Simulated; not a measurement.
## A plane-wave run on Rb4Sn2Au7

Input file of the program:

```yaml
crystal:
  lattice:
    - [6.737753, 0.0, 0.0]
    - [-3.368877, 5.835067, 0.0]
    - [-3.368877, 1.945022, 9.606495]
  atoms:
    - { symbol: Sn, position: [0.4507, 0.5493, 0.3521] }
    - { symbol: Sn, position: [0.5493, 0.4507, 0.6479] }
    - { symbol: Rb, position: [0.8122, 0.1878, 0.4366] }
    - { symbol: Rb, position: [0.1878, 0.8122, 0.5634] }
    - { symbol: Au, position: [0.0, 0.0, 0.0] }
    - { symbol: Au, position: [0.7867, 0.2133, 0.7688] }
    - { symbol: Au, position: [0.7867, 0.8046, 0.7688] }
    - { symbol: Au, position: [0.1954, 0.2133, 0.7688] }
    - { symbol: Au, position: [0.2133, 0.7867, 0.2312] }
    - { symbol: Au, position: [0.8046, 0.7867, 0.2312] }
    - { symbol: Au, position: [0.2133, 0.1954, 0.2312] }
    - { symbol: Rb, position: [0.6848, 0.3152, 0.0544] }
    - { symbol: Rb, position: [0.3152, 0.6848, 0.9456] }
  symmetry: { tolerance: 0.0003 }
kpoints:
  mp_grid: { grid: [6, 6, 6], shift: [0, 0, 0] }
  band_path:
    path:
      - [0.0, 0.0, 0.0]
      - [0.0, 0.0, 0.5]
      - [0.61200815, -0.30600407, 0.19399593]
      - [0.69399593, -0.38799185, -0.19399593]
      - [0.5, 0.0, 0.0]
      - [0.0, 0.0, 0.0]
      - [0.69399593, -0.34699796, -0.34699796]
      - [0.65300204, -0.34699796, 0.0]
      - [0.5, -0.5, 0.0]
      - [0.0, 0.0, 0.0]
    npoints: 6
magnetization:
  spin_polarized: false
scf:
  occupations: { method: fermi_dirac }
  lower_state_search: "off"
  max_iter: 200
hamiltonian:
  pseudopotentials: { kind: paw }
  xc: pbe
basis:
  ecutwfc: 420
  fft_grid_basis: typed
output:
  forces: true
  stress: true
  eigenvalues: true
  populations: true
  elf: true
  write_potential: true
  volumetric_format: npy
  dos:
    e_range: [-12, 8]
    de: 0.05
    projected: { site_lists: { Au: [Au], Rb: [Rb], Sn: [Sn] } }
checkpoint:
  read: saved_state
```

The run starts from an earlier solution of this cell. 

Parts of the output:

```
Warning: crystal.lattice misses the space group found at crystal.symmetry.tolerance 3.0e-4 in a digit that the deck types, which is why this is a warning: making the lattice exact moves one of its numbers by a whole unit of that number's last typed decimal, or more. The operation that it misses by the most changes a squared length by the fraction 6.09e-7.
Pseudopotentials: kind: paw
Pseudopotential: Sn, paw, valence charge 14, recommended cutoff 420 eV (normal), Sn.paw
Pseudopotential: Rb, paw, valence charge 9, recommended cutoff 420 eV (normal), Rb.paw
Pseudopotential: Au, paw, valence charge 19, recommended cutoff 420 eV (normal), Au.paw
Functional definition: PBE
  exchange = pbe_x(kappa = kappa, mu = beta*pi^2/3)
  correlation = pbe_c(beta = beta)
Crystal: 13 atoms, lattice volume = 377.682 Å³
Basis set: ecut = 420 eV, 7431 PW (Γ), exchange–correlation on 96×96×144 points (8 copies of the dense FFT grid, shifted against one another)
Bands: 119, of which v1, the nominal top of the filled ones, is band 99 counted from 1 (98 counted from 0)
Symmetry: 12 space group operations
Space group: R-3m (ITA 166), of the structure as read, at distance tolerance 2.2e-3 Å
k-points: 32 of 216
Initial density: read from a saved state, or passed on in memory by an earlier SCF of this step, an earlier step, the calling program or the single point that the run made first
Functional: x = pbe(κ = 0.804, μ = 0.2195), c = pbe(β = 0.0667)
Free energy (F): -117167.4025 eV
Harris-Foulkes:  -117167.4025 eV  (|F-HF|=3.78e-9)
Internal energy: -117167.2911 eV  (E = F + TS)
E sigma→0 (E₀):  -117167.3468 eV
Entropy (-TS):   -0.1114 eV (-8.572 meV/atom)
Fermi energy:    10.3460 eV
--- Per-component energies (eV) ---
  E_band       = -3159.4164
  E_kinetic    = 5393.4765
  E_local      = -27403.2441  (includes V_loc(G=0)·N_el)
  E_nonlocal   = 1138.1619
  E_hartree    = 11892.3601
  E_xc         = -2888.9194
  E_vxc        = -2673.3810  (∫ρ·V_xc dr)
  E_paw        = -86695.1990  (= ΣΔE_a)
  E_vpaw       = -3399.1634  (= ΣTr[D̂ρ^β])
  E_aug_tail   = 0.0098  (compensation charges beyond the density's cutoff)
  E_ewald      = -18603.9369
  E_smearing   = -0.1114  (= −TS)
--- Stress (GPa, compression-positive) ---
        4.0955       0.0000       0.0000
        0.0000       4.0955       0.0000
        0.0000       0.0000       4.0290
  P = ⅓ Tr σ = 4.0734 GPa (40.734 kbar)
--- Löwdin populations: 13 sites ---
  site symbol       q [e]
     0     Sn     14.6650
     1     Sn     14.6650
     2     Rb      8.3512
     3     Rb      8.3512
     4     Au     19.0300
     5     Au     18.9971
     6     Au     18.9971
     7     Au     18.9971
     8     Au     18.9971
     9     Au     18.9971
    10     Au     18.9971
    11     Rb      8.4578
    12     Rb      8.4578
  spilling = 0.0053 (of n_electrons = 197.0000)
```

Origin: a database entry at a rescaled volume.

Time and hardware: the run behind this (13 atoms in its input) needed 2.8 min (wall time) on one thread (processor not recorded). The program was a development build.
